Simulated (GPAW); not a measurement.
Runs of GPAW 26.7.0 on ZrSeS. The structure is trigonal, space group P3m1 (No. 156). The conventional cell has a = 3.750 Å, b = 3.750 Å, c = 6.235 Å, α = 90.00°, β = 90.00°, γ = 120.00°. Around Zr (site symmetry 3m) lie 3 S at 2.57 Å and 3 Se at 2.70 Å. Se (site symmetry 3m) is surrounded by 3 Zr at 2.70 Å. Around S (site symmetry 3m) lie 3 Zr at 2.57 Å. The cell comes from a database or a generator and needn't be the stable form of this composition.

| task | level | potentials or basis | U | cutoff (eV) | maxiter | band path | band points | convergence | gap on the mesh (eV) | pressure (GPa) | largest force (eV/Å) |
| --- | --- | --- | --- | --- | --- | --- | --- | --- | --- | --- | --- |
| band structure | PBEsol+U | PAW data sets generated in the run's folder for this functional, pw | Zr d U = 6 eV | 600 | 150 | GMKGALHA,LM,KH | 80 | - | 1.59 | 2.6 | (b) |
| band structure | PBEsol+U | PAW data sets generated in the run's folder for this functional, pw | Zr d U = 4 eV | 600 | 150 | GMKGALHA,LM,KH | 80 | - | 1.26 | 0.8 | (a) |
| band structure | LDA | the program's PAW data sets (release 1.2.1) made for this functional, pw | - | 600 | 150 | GMKGALHA,LM,KH | 100 | - | 0.63 | -4.7 | 0.37 |
| single point | LDA | the program's PAW data sets (release 1.2.1) made for this functional, pw | - | 450 | 120 | - | - | default | 0.63 | -5.1 | (c) |
| band structure | PBEsol+U | PAW data sets generated in the run's folder for this functional, pw | Zr d U = 1 eV | 600 | 150 | GMKGALHA,LM,KH | 80 | - | 0.80 | -1.8 | (d) |

Alike in all rows: no spin polarisation; cell as given; k mesh 7 × 7 × 4; smearing fermi-dirac 0.05 eV.

**Question.** Estimate the missing entries.

**Answer.** (a) 0.25; (b) 0.48; (c) 0.38; (d) 0.09.

Caveats: this functional lacks dispersion, which binds the layers, so the pressure and a relaxed spacing across them are unreliable (some runs); the cutoff is short for stress and forces, so pressures can be off by a GPa or more (some runs); an odd mesh through Γ misses points on the zone boundary, where band edges often lie (some runs).

A k mesh can miss the band edges, and the runs leave out spin-orbit coupling on Se, Zr.

Not every run made on this cell is shown here.

Wall times with 3 atoms in the input: LDA single point, 20 s on one thread of AMD EPYC 7R43 (Zen 3); PBEsol+U band structure (3 runs), 2 to 2.1 min each on one thread of Arm Neoverse V1; LDA band structure, 2.2 min on one thread of Arm Neoverse V1. The times give a sense of scale, and aren't a controlled comparison. The hosts were shared, so the times are rough.
